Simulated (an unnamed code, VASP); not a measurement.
One calculation of CsBr, two programs

```xyz
2
Lattice="0.0000 3.4672 3.4672 3.4672 0.0000 3.4672 3.4672 3.4672 0.0000" Properties=species:S:1:pos:R:3 pbc="T T T"
Cs    0.0000    0.0000    0.0000
Br    3.4672    3.4672    3.4672
```

Alike in both runs: task single point; functional PBEsol; k mesh 4 × 4 × 4; occupations gaussian, width 0.1 eV; no spin polarisation.

|  | VASP | unnamed code |
| --- | --- | --- |
| version | VASP 6.6.1 | unnamed code |
| potentials or method | VASP PAW PBE potentials, release 64 (Cs_sv, Br) | scalar-relativistic, plane waves, PAW |
| plane-wave cutoff (eV) | 520 | 420 |
| valence electrons in the cell | 16 | 16 |

The unnamed code gave:

| Property | Result |
| --- | --- |
| gap on the k mesh at the Fermi level (eV) | 4.57 |
| least direct gap on the mesh (eV) | 4.61 |
| pressure (GPa) | 1.9 |

Problem. Which values does VASP return?

Solution. gap on the k mesh at the Fermi level (eV): 4.56; least direct gap on the mesh (eV): 4.59; pressure (GPa): 1.9.

Caveats: the PAW data sets were made with another functional, which shifts forces and pressure a little (VASP); spin-orbit coupling is left out, which moves the levels of the heavy elements. A k mesh can miss the band edges.

Time and hardware:

|  | VASP | unnamed code |
| --- | --- | --- |
| wall time | not given | 2.6 s |
| run on | 1 core | 1 thread |
| processor | Intel Xeon Platinum 8375C (Ice Lake) | not recorded |
| launch command | `mpirun -np 1 vasp_std > vasp.out` | `dft run input.yaml --threads 1 --pin off --max-ram 1331MiB --backend cpu --events-out ev --progress --plain --runs-dir out` |

Each run was timed once on a shared host, so it is rough. A run may also have computed things that aren't shown. The unnamed code was a development build.
